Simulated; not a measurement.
## BaPbO3 — field gradients at the nuclei

The cell is a structure deposited in the COD whose atoms were relaxed with PBE, the cell held.

```cif
data_BaPbO3
_symmetry_space_group_name_H-M 'Imma'
_symmetry_Int_Tables_number 74
_cell_length_a 6.0070
_cell_length_b 8.4760
_cell_length_c 6.0630
_cell_angle_alpha 90.000
_cell_angle_beta 90.000
_cell_angle_gamma 90.000
loop_
_atom_site_label
_atom_site_type_symbol
_atom_site_symmetry_multiplicity
_atom_site_Wyckoff_symbol
_atom_site_fract_x
_atom_site_fract_y
_atom_site_fract_z
Ba Ba 4 e 0.5000 0.7500 0.4938
Pb Pb 4 b 0.0000 0.0000 0.5000
O5 O 8 g 0.2500 0.9574 0.2500
O9 O 4 e 0.0000 0.2500 0.4253
```

One atom of each set is listed; the run and its k-mesh use a cell of 10 atoms with edges of 6.01, 6.01, 6.01 Å.

Level of theory: DFT, PBE, plane waves and PAW, scalar-relativistic, 420 eV cutoff, Γ-centred 7×7×7 k-points, Fermi–Dirac smearing 0.02 eV.

C_Q = eQV_zz/h, which is 24.18 MHz for Q = 1 b and V_zz = 10²¹ V/m²; η = (V_xx − V_yy)/V_zz.

¹³⁵Ba: I = 3/2, Q = 153.0 mb; O-17: I = 5/2, Q = -25.58 mb. Nuclear quadrupole moments: year-2017 set (Pyykkö).

(1) Which values are expected at the nuclei?

## Answers

(1) 

| site | atoms | first shell | V_zz (10²¹ V/m²) | η | C_Q (MHz) |
| --- | --- | --- | --- | --- | --- |
| Ba | 2 | 5 O at 2.62–2.74 Å; also 2 O at 3.04 Å | -6.86 | 0.65 | -25.4 |
| Pb | 2 | 6 O at 2.16–2.17 Å | -2.43 | 0.31 | – |
| O5 | 4 | 2 Pb at 2.16 Å, angle 161°; also 4 Ba at 2.74–3.29 Å | 12.27 | 0.11 | -7.59 |
| O9 | 2 | 2 Pb at 2.17 Å, angle 156°; also 3 Ba at 2.62–3.04 Å | 12.04 | 0.10 | -7.45 |

At Ba V_zz points along its shortest bond, to O (within 1°). At O5 V_zz points along the line of its two bonds (within 2°). At O9 V_zz runs parallel to the line that joins its two neighbours (within 1°).

Pb has no stable isotope with a ground-state quadrupole moment in the table, so no C_Q is given.

At this cell the PBE pressure is 7 GPa, so with PBE the cell would grow if it were relaxed. Spin–orbit coupling is left out, which by the program's warning shifts gradients at and beside heavy atoms such as Pb by some per cent, and by up to a factor of two. With a gap of 0.3 eV on this mesh, the gradients can still move by some per cent as the k-mesh gets denser.

Cost: the run behind this (10 atoms in its input) took 16 s of wall time on 4 threads of Intel Xeon 6975P-C (Granite Rapids), with a peak memory of 0.89 GiB. Command: `dft run input.yaml --threads 4 --pin off --max-ram 10240MiB --backend cpu --events-out ev --progress --plain --runs-dir out`. The host was shared, so the time is rough. The program was a development build.
